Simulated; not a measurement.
# LiH with iodine replacing H — gradients around a point defect

Defect: iodine replacing H, neutral cell, 54 atoms; a supercell of LiH (rock salt type, Fm-3m) built from a computed structure from the Materials Project (it need not be an observed phase), with the ions relaxed around the defect (PBE).

Space group Fm-3m (No. 225); a = 12.0517 Å.

```
site  Wyckoff  site symmetry       x       y       z
 Li1      32f            .3m  0.3328  0.8328  0.8328
 Li2      24e           4m.m  0.5000  0.0000  0.8014
 Li6      48h           m.m2  0.8325  0.1675  0.0000
Li27       4a           m-3m  0.0000  0.5000  0.5000
   I       4b           m-3m  0.5000  0.0000  0.0000
 H29      48i           m.m2  0.6738  0.1738  0.0000
 H32      32f            .3m  0.8340  0.1660  0.1660
 H42      24e           4m.m  0.0000  0.5000  0.3424
```

One atom of each set is listed; the run and its k-mesh use a cell of 54 atoms with edges of 8.52, 8.52, 8.52 Å.

Method: Kohn–Sham DFT, PBE, plane waves and PAW, scalar-relativistic, 420 eV cutoff, Γ-centred 3×3×3 k-points, Fermi–Dirac smearing 0.01 eV.

V_zz is the principal component of the electric field gradient with the largest magnitude, η = (V_xx − V_yy)/V_zz and C_Q = eQV_zz/h.

Moments used: Q(127I) = -688.2 mb; Q(7Li) = -40.10 mb; Q(2H) = 2.858 mb.

Problem. List the sites by distance from the defect with their parameters.

Solution. The run is not spin-polarised.

```
site  atoms alike  distance (Å)  to the next image (Å)  V_zz (10²¹ V/m²)     η  C_Q (MHz)
   I            1          0.00                   8.52              0.00     –          0
 Li2            6          2.39                   7.04             -0.10  0.00      0.098
 H29           12          2.96                   5.56             0.063  0.66      0.004
 Li1            8          3.49                   6.02             0.035  0.00     -0.034
 H42            6          4.13                   6.32              0.24  0.00      0.016
 Li6           12          4.49                   4.49             0.056  0.95     -0.054
 H32            8          4.92                   4.92             0.005  0.00      0.000
Li27            1          6.03                   6.03              0.00     –          0
```

In the pure host every site is cubic and has no gradient, so all of these come from the defect and its images; values under about 0.05 can also be noise of the relaxation.

The impurity has 6 Li at 2.39 Å.

The defect repeats with the cell of 54 atoms, so it feels its images. Li6, H32 and Li27 lie about as near to a second image as to the first, so V_zz and η there (zeros too) aren't those beside a lone defect. The relaxation keeps the site symmetry m-3m of the start, so the impurity can't leave its site; a start off the site could end lower. Without spin–orbit coupling the gradients at and beside I can be off by some per cent, at some sites by more. With these PAW files V_zz is typically within 2 to 3 % of all-electron values, but misses above 10 % occur on Li. Where η is near 1 the sign of V_zz means little.

The relaxation (7 steps) took 50 s of wall time (50 s of CPU time) and 0.9 GiB at its peak, on 1 thread of Intel Xeon 6975P-C (Granite Rapids) (x86_64; 48 cores open to the job, memory cap 3.0 GiB, no GPU), a shared host with a load of 0.4 a core.
